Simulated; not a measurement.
# Structures of Fe2C: which is lowest?

Plane-wave DFT with scalar-relativistic PAW potentials, cutoff 420 eV, Γ-centred meshes chosen by cell and gap, Gaussian smearing with energies taken to zero width. Every cell was relaxed (cell and atoms) in a run of its own, within the symmetry of its start. Functional: PBE.

Relaxed structures (starts from databases or built by putting these elements on another compound's sites):
A. P-3m1, 3 atoms in the computed cell, a = 2.826 Å, c = 4.171 Å; sites (symmetry × multiplicity) Fe 3m. × 2, C -3m. × 1; start: built
B. Pnnm, 6 atoms in the computed cell, a = 4.267 Å, b = 4.711 Å, c = 2.816 Å; sites (symmetry × multiplicity) Fe ..m × 4, C ..2/m × 2; start: database

**Question.** Rank them by energy. Could pressure change the order?

**Answer.**
| structure | group | E − E(lowest) (meV/atom) | V (Å³/atom) | gap on mesh (eV) |
| --- | --- | --- | --- | --- |
| B | Pnnm | 0.0 | 9.44 | 0.00 |
| A | P-3m1 | 99 | 9.62 | 0.00 |

B is lowest, 99 meV/atom under A. The lowest is also the densest of these, so pressure wouldn't bring one of the others in at first order. Other structures may lie lower than all of these, and vibrations aren't counted.

Only parallel moments were tried here. Magnetic cells started from one order each; another order can shift an energy by tens of meV per atom.

Timing: of two timed runs behind this (PBE cell relaxation; inputs of 3 to 6 atoms), the shorter needed 99 s of wall time and the longer 11 min, on one thread of AMD EPYC 7R43 (Zen 3), where recorded. Launch command of the longer: `dft run input.yaml --threads 1 --pin off --max-ram 2560MiB --backend cpu --events-out ev --progress --plain --runs-dir out`. Some hosts were shared, so the times are rough. The program was a development build.
